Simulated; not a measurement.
CuO:

```
CELL_PARAMETERS angstrom
2.87950 0.00000 0.00000
0.03907 2.87928 0.00000
0.01750 0.01724 5.17634
ATOMIC_POSITIONS crystal
Cu 0.00000 0.50000 0.00000
Cu 0.50000 0.00000 0.50000
O 0.99842 0.00167 0.74989
O 0.00158 0.99833 0.25011
```

The cell comes from a database or a generator and needn't be the stable form of this composition.

- Program: an electronic-structure code
- Task: relaxation of cell and atoms
- Functional: PBE
- Potentials or basis: all-electron LAPW, scalar-relativistic
- Basis error allowed: 0.002 eV/atom
- k mesh: 7 × 7 × 4
- Occupations: fermi-dirac, width 0.05 eV
- Spin: no spin polarisation

At the start: volume 10.73 Å³/atom.

How do energy, volume and symmetry change on relaxing?

Over 6 steps the energy falls by 9.4 meV/atom and the volume is 11.19 Å³/atom (+4.3 %); space group P4_2/mmc (No. 131, to 0.05 Å).

Step by step:
```
step  energy change (eV)  largest force (eV/Å)  volume (Å³)
   1              0.0000                0.0119        42.92
   2             -0.0283                0.0088        43.83
   3             -0.0372                0.0046        44.71
   4             -0.0373                0.0032        44.78
   5             -0.0373                0.0003        44.78
   6             -0.0374                0.0003        44.78
```

Final structure:
```
Cu O
1.0
     2.94730   -0.01716   -0.00455
     0.02283    2.94727   -0.00453
     0.00963    0.00951    5.15450
Cu O
2 2
Direct
  0.00000 0.50000 0.00000
  0.50000 0.00000 0.50000
  0.99988 0.00012 0.75000
  0.00012 0.99988 0.25000
```

Caveat: the k mesh is thin for a metal, which can move the energy by tens of meV per atom; the run has no spin polarisation.

The PBE cell relaxation behind this (4 atoms in its input) took 2 min (wall time) on 2 threads of Arm Neoverse V1, with a peak memory of 0.77 GiB. Command: `dft run input.yaml --threads 2 --pin off --max-ram 6144MiB --backend cpu --events-out ev --progress --plain --runs-dir out`. The host was shared with other jobs. The program was a development build.
